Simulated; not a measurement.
# SnS, one cell by several methods

```
Sn S
1.0
     2.07400   -5.74000    0.00000
     2.07400    5.74000    0.00000
     0.00000    0.00000    4.17700
Sn S
2 2
Direct
  0.88000 0.12000 0.25000
  0.12000 0.88000 0.75000
  0.65100 0.34900 0.25000
  0.34900 0.65100 0.75000
```

Atoms are numbered in the order listed.

The structure is an experimental refinement, used without relaxation. It was measured hot, at 905 K.

Spin–orbit coupling is left out, though it moves levels of the heavy atoms by tenths of an eV or more.

Levels of theory: DFT, PBE, PAW with the program's default frozen-core files, scalar-relativistic; DFT, PBE, all-electron LAPW, scalar-relativistic.

For PAW: a Γ-centred 7×7×7 k mesh, Fermi–Dirac smearing of 0.01 eV, cutoff 420 eV, no spin polarisation. LAPW targets a basis error of 0.5 meV/atom. The runs share mesh, smearing and spin set-up. Plane-wave (PAW) pressures include the program's estimate of the Pulay term.

Stress and pressure are positive in compression.

Levels count from the top of the valence band.

PAW results:

```csv
quantity,PAW
pressure (GPa),-1.36
stress xx (GPa),-1.88
stress yy (GPa),-0.33
stress zz (GPa),-1.88
"force on Sn1, y (eV/Å)",0.427
"force on S3, y (eV/Å)",-0.036
band gap (eV),0.648
highest filled level at C0 (eV),-0.008
lowest empty level at C0 (eV),1.286
highest filled level at T (eV),-1.041
lowest empty level at T (eV),1.888
highest filled level at Γ (eV),-0.538
lowest empty level at Γ (eV),3.861
```

(1) What does LAPW (all electrons) give for the same quantities?

Answers

(1) 
```tsv
quantity	LAPW
pressure (GPa)	-1.36
stress xx (GPa)	-1.88
stress yy (GPa)	-0.34
stress zz (GPa)	-1.87
force on Sn1, y (eV/Å)	0.429
force on S3, y (eV/Å)	-0.037
band gap (eV)	0.648
highest filled level at C0 (eV)	-0.008
lowest empty level at C0 (eV)	1.287
highest filled level at T (eV)	-1.042
lowest empty level at T (eV)	1.889
highest filled level at Γ (eV)	-0.539
lowest empty level at Γ (eV)	3.861
```

Of two timed runs behind this (inputs of 4 atoms), the shorter took 43 s of wall time and the longer 80 s, on one thread (processor not recorded). The program was a development build.
